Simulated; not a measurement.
**Ta2O5: random displacements**

Level of theory: DFT PBEsol, scalar-relativistic, plane waves, PAW. The runs took a 420 eV cutoff, a Γ-centred 8×8×4 mesh and Gaussian smearing (0.05 eV). Spin–orbit coupling is left out, which matters for the heavy elements here. No spin polarisation. Energies are free energies at this smearing, counted from the undisturbed cell; pressure is positive in compression.

The starting cell (relaxed at this level; it needn't be the usual structure):

```
Ta O
1.0
     3.83938    0.00000   -0.02739
     0.00000    3.85982    0.00000
    -1.86453    0.00000    6.51732
Ta O
2 5
Direct
  0.64637 0.00000 0.79215
  0.35363 0.00000 0.20785
  0.65055 0.50000 0.79907
  0.34945 0.50000 0.20093
  0.18550 0.00000 0.87029
  0.81450 0.00000 0.12971
  0.50000 0.00000 0.50000
```

The atoms are displaced (Å, in the unstrained cell):

| atom | ux | uy | uz |
| --- | --- | --- | --- |
| Ta1 | -0.213 | 0.130 | 0.065 |
| Ta2 | 0.149 | -0.250 | 0.028 |
| O3 | -0.120 | 0.339 | -0.002 |
| O4 | 0.013 | -0.178 | -0.183 |
| O5 | -0.066 | -0.257 | -0.054 |
| O6 | 0.065 | 0.174 | 0.196 |
| O7 | 0.173 | 0.041 | -0.050 |

The cell is not strained.

Problem. What are the energy change, the stress and the forces?

Solution. ΔE = 293.4 meV/atom; stress (xx, yy, zz, yz, xz, xy; compression positive) (7.74, 7.55, -6.63, -3.96, -4.14, -1.13) GPa; gap on the mesh 2.28 eV.
```csv
atom,Fx (eV/Å),Fy,Fz
Ta1,2.13,2.83,-1.34
Ta2,-1.34,0.02,0.35
O3,0.75,-6.02,-0.18
O4,0.28,1.66,0.16
O5,-1.18,2.62,0.83
O6,0.06,-1.28,-1.85
O7,-0.70,0.16,2.04
```

Cost: 1 run of about 0.22 core-minutes, on AMD EPYC 9R45 (Zen 5) (shared hosts).